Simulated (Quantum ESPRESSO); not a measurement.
## TiMo under changes of volume

One of the cells (15.989 Å³/atom); the others are scaled copies at fixed shape and fractional positions:

```
Mo Ti
1.0
     1.59357   -2.36042    0.00000
     1.59357    2.36042    0.00000
     0.00000    0.00000    4.25072
Mo Ti
1 1
Direct
  0.00000 0.00000 0.00000
  0.50000 0.50000 0.50000
```

The cell comes from a database or a generator and needn't be the stable form of this composition.

- Program: Quantum ESPRESSO 7.5
- Functional: r2SCAN
- Potentials or basis: SG15 PBE 1.2
- Cutoff: 952 eV
- Density cutoff: 3810 eV
- k mesh: 8 × 8 × 5
- Occupations: fermi-dirac, width 0.05 eV
- Spin: no spin polarisation

```csv
volume (Å³/atom),energy over the lowest point (meV/atom),pressure (GPa)
15.030,21.72,9.9
15.350,6.63,5.4
15.669,0.00,1.4
15.989,1.06,-2.3
16.309,9.14,-5.7
16.629,23.64,-8.8
16.948,?,?
```

Question: What does the run at 16.948 Å³/atom give?

Answer: Energy over the lowest point 43.98 meV/atom; pressure -11.5 GPa.

Worked out: A Birch-Murnaghan fit of order 3 (a polynomial in V^(-2/3)) to the other rows has its minimum at 15.78 Å³/atom with B0 = V·E''(V) = 184 GPa and B' = 3.6 at fixed shape and positions, which overstates the stiffness. It gives 43.92 meV/atom at 16.948 Å³/atom, against the run's 43.98, and -dE/dV = -11.6 GPa, against -11.5.

Energies are extrapolated to zero smearing.

Caveats: the potentials were made for another functional, which shifts forces and pressure.

Time and hardware: 7 timed runs behind this (r2SCAN single point; inputs of 2 atoms) needed 2 to 2.4 min of wall time each (median 2.1 min), on 2 MPI ranks of Intel Xeon Platinum 8488C (Sapphire Rapids). Launch command: `OMP_NUM_THREADS=1 mpirun -n 2 pw.x -nk 2 -in pw.in > pw.out`. The hosts were shared with other jobs.
